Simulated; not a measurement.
# Na2CuP: ab initio molecular dynamics

Theory: DFT PBE, scalar-relativistic, plane waves, PAW. Settings: plane waves to 420 eV, k-mesh 2×2×2 (shifted by 0.5, 0.5, 0.5 steps), Fermi–Dirac smearing 0.1 eV. The mesh is coarse. No spin polarisation.

16 atoms, starting at 1.04 times the perfect crystal's volume (space group Cmcm, the cell as given, not relaxed at this level); constant energy, velocities drawn at 1200 K, fixed cell; 30 steps of 6 fs. The run is short and not equilibrated. The time step is on the long side.

First frame:

```yaml
crystal:
  lattice:
    - [0.00000, -7.07185, 0.00000]
    - [-4.39205, -3.53593, -5.36974]
    - [4.39205, -3.53593, -5.36974]
  atoms:
    - { symbol: Na, position: [0.26620, 0.04770, 0.70230] }
    - { symbol: Na, position: [0.76620, 0.54770, 0.20230] }
    - { symbol: Na, position: [0.23380, 0.45230, 0.79770] }
    - { symbol: Na, position: [0.73380, 0.95230, 0.29770] }
    - { symbol: Na, position: [0.23380, 0.79770, 0.45230] }
    - { symbol: Na, position: [0.73380, 0.29770, 0.95230] }
    - { symbol: Na, position: [0.26620, 0.70230, 0.04770] }
    - { symbol: Na, position: [0.76620, 0.20230, 0.54770] }
    - { symbol: Cu, position: [0.00000, 0.50000, 0.50000] }
    - { symbol: Cu, position: [0.50000, 0.00000, 0.00000] }
    - { symbol: Cu, position: [0.25000, 0.25000, 0.25000] }
    - { symbol: Cu, position: [0.75000, 0.75000, 0.75000] }
    - { symbol: P, position: [0.38450, 0.37500, 0.37500] }
    - { symbol: P, position: [0.88450, 0.87500, 0.87500] }
    - { symbol: P, position: [0.11550, 0.12500, 0.12500] }
    - { symbol: P, position: [0.61550, 0.62500, 0.62500] }
```

* Mean temperature over the second half: 514 K
* Mean pressure over the second half (kinetic part included): 0.6 GPa
* Mean potential energy above the perfect crystal (as given, at volume ratio 1; besides heat the difference comes from the volume, 4 % larger; its own run had another smearing, without effect beside its gap): 89 meV/atom
* Drift of the conserved energy over the run: 0.52 meV/atom
* Mean-square drift of Cu from first to last step (mean shift of all atoms removed): 0.03 Å²
* Mean-square drift of Na from first to last step (mean shift of all atoms removed): 0.14 Å²
* Mean-square drift of P from first to last step (mean shift of all atoms removed): 0.04 Å²

Pair distribution functions g(r), second half of the run, up to half the cell's height:

| r (Å) | Cu-Cu | Cu-Na | Cu-P | Na-Na |
| --- | --- | --- | --- | --- |
| 1.95 | 0.0 | 0.0 | 0.0 | 0.0 |
| 2.05 | 0.0 | 0.0 | 1.0 | 0.0 |
| 2.15 | 0.0 | 0.0 | 7.0 | 0.0 |
| 2.25 | 0.0 | 0.0 | 12.5 | 0.0 |
| 2.35 | 0.0 | 0.0 | 5.6 | 0.0 |
| 2.45 | 0.0 | 0.0 | 0.3 | 0.0 |
| 2.55 | 4.8 | 0.0 | 0.0 | 0.0 |
| 2.65 | 6.5 | 0.8 | 0.0 | 0.0 |
| 2.75 | 3.0 | 0.8 | 0.0 | 0.3 |
| 2.85 | 2.3 | 2.0 | 0.0 | 1.1 |

Along the run (potential energy from its first value; pressure with the kinetic part):

```tsv
t (fs)	T (K)	ΔE_pot (meV/atom)	P (GPa)
0.0	1200	0.0	-1.1
6.0	1160	4.9	-0.9
12.0	1049	18.6	-0.7
18.0	892	37.8	-0.3
24.0	729	57.9	0.0
30.0	590	74.9	0.2
36.0	491	86.9	0.3
42.0	429	94.3	0.4
48.0	397	98.1	0.4
54.0	384	99.6	0.4
60.0	384	99.6	0.5
66.0	391	98.7	0.6
72.0	408	96.7	0.7
78.0	442	92.6	0.7
84.0	493	86.3	0.6
90.0	545	79.7	0.4
96.0	573	76.3	0.2
102.0	559	78.0	0.2
108.0	507	84.4	0.3
114.0	436	93.3	0.5
120.0	378	100.5	0.7
126.0	363	102.4	0.8
132.0	398	98.0	0.9
138.0	458	90.4	0.9
144.0	510	84.0	0.9
150.0	534	81.2	0.9
156.0	536	81.1	0.9
162.0	538	81.0	0.8
168.0	566	77.7	0.6
174.0	624	70.5	0.3
180.0	698	61.3	-0.1
```

Cost: 1 run of about 9.3 core-minutes (earlier runs that led there not counted), on Arm Neoverse V1 (shared hosts).